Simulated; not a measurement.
Structure from Materials Project entry mp-2773 (possibly hypothetical), not relaxed further.

BeCo: DFT, LDA, PAW with the program's default frozen-core files, scalar-relativistic.

Command: `dft run input.yaml --threads 1 --pin off --max-ram 3072MiB --backend cpu --events-out ev --progress --plain --runs-dir out` The run took 16 s on 1 thread of Arm Neoverse V2, on a shared host.

```yaml
crystal:
  lattice:
    - [2.57175331, 0.0, 0.0]
    - [0.0, 2.57175331, 0.0]
    - [0.0, 0.0, 2.57175331]
  atoms:
    - { symbol: Be, position: [0.0, 0.0, 0.0] }
    - { symbol: Co, position: [0.5, 0.5, 0.5], spin: -2.0 }
magnetization:
  spin_polarized: true
kpoints:
  mp_grid: { grid: [13, 13, 13] }
  band_path:
    path:
      - [0.0, 0.0, 0.0]
      - [0.0, 0.5, 0.0]
      - [0.5, 0.5, 0.0]
      - [0.0, 0.0, 0.0]
      - [0.5, 0.5, 0.5]
      - [0.0, 0.5, 0.0]
      - [0.5, 0.5, 0.5]
      - [0.5, 0.5, 0.0]
    npoints: 14
scf:
  occupations: { method: fermi_dirac, width: 0.03 }
hamiltonian:
  xc: lda
  pseudopotentials: { kind: paw }
output:
  forces: true
  stress: true
  eigenvalues: true
  efg: { contact_densities: true }
  populations: true
  bader: true
  dos: { projected: true, de: 0.2, e_range: [-14, 8] }
  write_density: true
  write_potential: true
  elf: true
  volumetric_format: npy
```

Output:

```
Engine: dft
Pseudopotentials: kind: paw
Pseudopotential: Be, paw, valence charge 2, recommended cutoff 420 eV (normal)
Pseudopotential: Co, paw, valence charge 17, recommended cutoff 420 eV (normal)
Functional definition: SPW92
  exchange = slater_x
  correlation = pw_c
Crystal: 2 atoms, lattice volume = 17.009 Å³
Basis set: ecut = 420 eV, 341 PW (Γ)
Bands: 15, of which v1, the nominal top of the filled ones, is band 10 counted from 1 (9 counted from 0)
Symmetry: 48 space group operations
Space group: Pm-3m (ITA 221), of the structure as read, at distance tolerance 2.6e-5 Å
Magnetic group: BNS 221.92 (UNI 1594), of the structure as read, at distance tolerance 2.6e-5 Å
k-points: 84 of 2197
Non-local potential: Be, projectors of the file, l = 0: 2, l = 1: 2, l = 2: 1
Non-local potential: Co, projectors of the file, l = 0: 3, l = 1: 2, l = 2: 3, l = 3: 1
PAW form: soft (Blöchl's): semilocal exchange-correlation on the pseudo side does not see the compensation charge
PAW frozen core: Be, regenerated for the run's functional, and the local potential with it (the file was generated under x = pbe(κ = 0.804, μ = 0.2195149727645171), c = pbe(β = 0.06672455060314922))
PAW frozen core: Co, regenerated for the run's functional, and the local potential with it (the file was generated under x = pbe(κ = 0.804, μ = 0.2195149727645171), c = pbe(β = 0.06672455060314922))
PAW one-centre angular grid: Be, 110 points (default); XC on 64 Gauss nodes
PAW one-centre angular grid: Co, 590 points (default); XC on 64 Gauss nodes
Initial density: superposition of atomic densities (chi_scale 0.1, normalization cell)
Starting moments: Σ|m| = 2 μB on 1 of 2 sites
Initial wavefunctions: pseudopotential atomic-orbital guess
Functional: x = slater, c = lda
SCF iter   1: F=—  HF=-5152.268212 eV  |F-HF|=—  |Δ(HF+E_count)|=         —  Δρ=2.36e-1 (↑4.66e-2 ↓2.36e-1)  dr2=4.75e0  dr2_m=2.82e0  M=-0.692 μB ∫|m|=0.758 μB  β_m=0.30  ethr=3.10e-3  ⟨swp⟩=5.1  Hψ=12306  notcnv=0
Mixer restart at iter 1: flushing history
preconditioner: auto → none  [metal: Δε(μ)=0.005 eV  Ē_g=11.336 eV  σ=0.030 eV  W_gap=0.05  n_scr=6 (ndim 8)  ℏωp=29.9 eV  f_vac=0.000  D(μ)=1.54/eV (n_scr^D=18)  sad-step TF]
SCF iter   2: F=—  HF=-5150.508288 eV  |F-HF|=—  |Δ(HF+E_count)|=    1.76e0  Δρ=1.03e-1 (↑9.36e-2 ↓1.03e-1)  dr2=8.05e-2  dr2_m=1.49e0  M=-0.641 μB ∫|m|=0.714 μB  β_m=0.42  ethr=3.10e-3  ⟨swp⟩=2.2  Hψ=6235  notcnv=0  defer=174
SCF iter   3: F=—  HF=-5151.246491 eV  |F-HF|=—  |Δ(HF+E_count)|=   7.38e-1  Δρ=7.06e-2 (↑3.96e-2 ↓7.06e-2)  dr2=1.34e-1  dr2_m=4.67e-1  M=-0.587 μB ∫|m|=0.656 μB  β_m=0.54  ethr=4.23e-4  ⟨swp⟩=2.3  Hψ=5789  notcnv=0  defer=174
SCF iter   4: F=—  HF=-5151.674591 eV  |F-HF|=—  |Δ(HF+E_count)|=   4.28e-1  Δρ=3.27e-2 (↑3.27e-2 ↓4.88e-3)  dr2=1.42e-1  dr2_m=3.64e-2  M=-0.416 μB ∫|m|=0.486 μB  β_m=0.38  ethr=4.23e-4  ⟨swp⟩=2.0  Hψ=4456  notcnv=0  defer=175
SCF iter   5: F=—  HF=-5151.715397 eV  |F-HF|=—  |Δ(HF+E_count)|=   4.08e-2  Δρ=3.78e-2 (↑3.78e-2 ↓1.36e-2)  dr2=2.64e-1  dr2_m=2.62e-2  M=-0.352 μB ∫|m|=0.402 μB  β_m=0.51  ethr=4.23e-4  ⟨swp⟩=3.0  Hψ=5770  notcnv=0  defer=174
SCF iter   6: F=—  HF=-5151.711002 eV  |F-HF|=—  |Δ(HF+E_count)|=   4.39e-3  Δρ=1.49e-2 (↑1.49e-2 ↓3.78e-3)  dr2=3.36e-2  dr2_m=5.87e-3  M=-0.368 μB ∫|m|=0.420 μB  β_m=0.76  ethr=4.23e-4  ⟨swp⟩=2.6  Hψ=5331  notcnv=0  defer=175
SCF iter   7: F=—  HF=-5151.711818 eV  |F-HF|=—  |Δ(HF+E_count)|=   8.16e-4  Δρ=2.70e-3 (↑2.70e-3 ↓5.58e-4)  dr2=9.59e-4  dr2_m=2.34e-4  M=-0.377 μB ∫|m|=0.430 μB  β_m=0.83  ethr=1.77e-4  ⟨swp⟩=2.4  Hψ=4048  notcnv=0  defer=175
SCF iter   8: F=—  HF=-5151.711846 eV  |F-HF|=—  |Δ(HF+E_count)|=   2.81e-5  Δρ=2.35e-4 (↑1.34e-4 ↓2.35e-4)  dr2=9.66e-7  dr2_m=5.13e-6  M=-0.380 μB ∫|m|=0.433 μB  β_m=0.92  ethr=5.05e-6  ⟨swp⟩=2.5  Hψ=4431  notcnv=0  defer=175
SCF iter   9: F=—  HF=-5151.711847 eV  |F-HF|=—  |Δ(HF+E_count)|=   2.64e-7  Δρ=6.77e-5 (↑6.77e-5 ↓4.49e-5)  dr2=1.40e-6  dr2_m=2.35e-8  M=-0.380 μB ∫|m|=0.433 μB  β_m=0.96  ethr=5.08e-9  ⟨swp⟩=2.2  Hψ=3581  notcnv=0  defer=175
SCF iter  10: F=—  HF=-5151.711847 eV  |F-HF|=—  |Δ(HF+E_count)|=  4.23e-10  Δρ=1.13e-5 (↑1.13e-5 ↓5.40e-6)  dr2=2.87e-8  dr2_m=1.43e-9  M=-0.380 μB ∫|m|=0.433 μB  β_m=0.98  ethr=5.08e-9  ⟨swp⟩=2.4  Hψ=3210  notcnv=0  defer=175
SCF iter  11: F=-5151.711847 eV  HF=-5151.711847 eV  |F-HF|=3.55e-11  |Δ(HF+E_count)|=  2.73e-10  Δρ=9.52e-7 (↑9.52e-7 ↓6.48e-7)  dr2=5.55e-11  dr2_m=9.26e-11  M=-0.380 μB ∫|m|=0.433 μB  ethr=1.51e-10  ⟨swp⟩=8.8  Hψ=14072  notcnv=0
SCF 1 converged in 11 iterations: F = -5151.711847 eV  dr2 = 5.55e-11
  greatest PAW one-centre occupation: 1.001 electrons in one spin orbital (limit 2), on the Co atom at site 1 (counted from 0), in its partial waves of l = 1
NSCF: frozen V_eff on 99 k-points
SCF converged after 11 iterations
Magnetization: -0.3797 μB (9.3101 up, 9.6899 down)
Absolute magnetization: 0.4328 μB (∫|ρ↑−ρ↓|, with the PAW one-centre terms)
Spin contamination: 0.0020 ħ² per cell (⟨S²⟩ above its minimum at these occupations)
Per-site moments (μB) at R_I (Å): [(0.016249128390773814, 0.9187215257247707), (-0.3969872485722961, 0.9187215257247707)]
Free energy (F): -5151.711847 eV
Harris-Foulkes:  -5151.711847 eV  (|F-HF|=3.55e-11)
Internal energy: -5151.706995 eV  (E = F + TS)
E sigma→0 (E₀):  -5151.709421 eV
Entropy (-TS):   -0.004852 eV (-2.426 meV/atom)
Fermi energy:    14.771179 eV
--- Per-component energies (eV) ---
  E_band       = -277.807120
  E_kinetic    = 479.722394
  E_local      = -3356.020314  (includes V_loc(G=0)·N_el)
  E_nonlocal   = 464.339027
  E_hartree    = 1427.163541
  E_xc         = -178.890937
  E_vxc        = -227.614166  (∫ρ·V_xc dr)
  E_paw        = -1508.436112  (= ΣΔE_a)
  E_vpaw       = -492.560715  (= ΣTr[D̂ρ^β])
  E_aug_tail   = 0.000067  (compensation charges beyond the density's cutoff)
  E_ewald      = -2480.033198
  E_core_change = 0.448538  (= ΣΔE_core)
  E_smearing   = -0.004852  (= −TS)
  E_closure    = -0.000000  (closes the sum)
  Σ components = -5151.711847   (vs F -5151.711847, Δ=0.00e0)
--- Forces (eV/Å), atoms counted from 1 ---
  atom   1  Be    -0.00000000     0.00000000    -0.00000000
  atom   2  Co     0.00000000    -0.00000000     0.00000000
  max |Σ_I F_I| component: 6.22e-29 eV/Å
--- Stress (GPa, compression-positive) ---
       -8.461279      -0.000000       0.000000
       -0.000000      -8.461279       0.000000
        0.000000       0.000000      -8.461279
  P = ⅓ Tr σ = -8.4613 GPa (-84.613 kbar)
--- PAW observables at the nuclei: V_zz in 10²¹ V/m², potentials from the cell's mean, atoms counted from 1 ---
  atom   1  Be V_zz =    +0.000000   η = 0.0000   by run symmetry: forbidden
            electrostatic potential = -251.188407 V   contact ρ = 232.821223 e/Å³   contact ρ_s (e/Å³): all electrons +0.050813, valence +0.058340
  atom   2  Co V_zz =    -0.000000   η = 0.0000   by run symmetry: forbidden
            electrostatic potential = -3389.530916 V   contact ρ = 114057.227054 e/Å³   contact ρ_s (e/Å³): all electrons +0.455960, valence -0.580254
--- Band table (eV; the first three rows and the last of 168) ---
  k-point 0 ↑: bands = ["-78.6826", "-42.3262", "-42.3262", "-42.3262", "5.1304", "12.0984", "12.0984", "14.9907", "14.9907", "14.9907", "22.5328", "22.5328", "22.5328", "30.4603", "30.4603"]
  k-point 1 ↑: bands = ["-78.6819", "-42.3340", "-42.3255", "-42.3255", "5.2529", "12.1112", "12.1268", "14.8958", "14.8958", "14.9968", "21.8912", "22.7440", "22.7440", "30.4615", "31.1898"]
  k-point 2 ↑: bands = ["-78.6798", "-42.3556", "-42.3237", "-42.3237", "5.6137", "12.1281", "12.2064", "14.6495", "14.6495", "15.0138", "20.4847", "23.3384", "23.3384", "30.4649", "32.7542"]
  k-point 83 ↓: bands = ["-79.1017", "-42.8726", "-42.8724", "-42.8724", "10.6390", "10.7020", "10.7020", "15.2108", "15.2108", "20.0490", "21.1075", "21.1075", "22.9085", "22.9085", "23.4811"]
--- Löwdin populations: 2 sites ---
  site symbol       q [e]    m [muB]
     0     Be      1.0117     0.0034
     1     Co     17.2458    -0.4053
  spilling = 0.039078 (of n_electrons = 19.000000)
--- Bader charges: 2 sites ---
  site symbol  charge [e]  shift [e]    m [muB]
     0     Be      1.3860     0.0008     0.0104
     1     Co     -1.3860     0.0008    -0.3902
  estimated error of the sums over rays = 3.0e-4 e
```

populations.tsv:

```
# site	symbol	l	j	q_up	q_dn
# orbitals = lowdin
# n_electrons = 19.000000
# spilling = 0.039078
0	Be	0_2S	-	0.507569	0.504175
1	Co	0_3S	-	0.992911	0.992797
1	Co	0_4S	-	0.520741	0.519596
1	Co	1_3P	-	2.998398	2.998500
1	Co	2_3D	-	3.908182	4.314649
```

bader_charges.tsv:

```
# site	symbol	x_ang	y_ang	z_ang	partial_charge_e	electrons	volume_ang3	relative_density_drop	shared_charge_e	partial_wave_shift_e	spin_moment_mub
# quadrature_error_electrons = 3.0e-4
0	Be	0.0000	0.0000	0.0000	1.38596	2.61404	2.44	-	1.38596	0.00077	0.01043
1	Co	1.2859	1.2859	1.2859	-1.38596	28.38596	14.57	-	-1.38596	0.00077	-0.39016
```

The magnetic state is the one reached from the start moments; no search over orders was made, so it needn't be the ground state.
